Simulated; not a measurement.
Wanted: the native input for a run.

| Quantity | Value |
| --- | --- |
| Task | single point |
| Functional | PBE |
| Potentials or basis | built-in PAW |
| Cutoff | 420 eV (not typed: the program's choice for these potentials) |
| k mesh | 8 × 8 × 8 |
| Occupations | fermi-dirac, width 0.05 eV |
| Spin | no spin polarisation |

The system is TbP.

```xyz
2
Lattice="0.0000 2.8440 2.8440 2.8440 0.0000 2.8440 2.8440 2.8440 0.0000" Properties=species:S:1:pos:R:3 pbc="T T T"
Tb    0.0000    0.0000    0.0000
P     2.8440    2.8440    2.8440
```

These files were run (other wordings do the same):

input.yaml

```yaml
crystal:
  lattice:
    - [0.0, 2.844, 2.844]
    - [2.844, 0.0, 2.844]
    - [2.844, 2.844, 0.0]
  atoms:
    - { symbol: Tb, position: [0.0, 0.0, 0.0] }
    - { symbol: P, position: [0.5, 0.5, 0.5] }
hamiltonian:
  xc: pbe
  pseudopotentials: { kind: paw }
kpoints:
  mp_grid: { grid: [8, 8, 8] }
scf:
  occupations: { method: fermi_dirac, width: 0.05 }
output:
  forces: true
  stress: true
  eigenvalues: true
  write_density: true
  write_potential: true
  elf: true
  volumetric_format: npy
```

Potentials or basis: built-in PAW.

Launch:

```bash
$ dft run input.yaml --threads 2 --pin off --max-ram 5632MiB --backend cpu --events-out ev --progress --plain --runs-dir out
```

Results of the run:

```json
{
 "Pressure": "-0.8 GPa",
 "Band gap on the k mesh": "none (metal or under the smearing width)"
}
```

Caveat: without U or exact exchange the f levels are misplaced, which can close gaps and shift moments and volumes.

It took 1.3 s on 2 threads of AMD EPYC 7R43 64-Core Processor (Zen 3), on a shared host, peak memory 0.38 GiB.
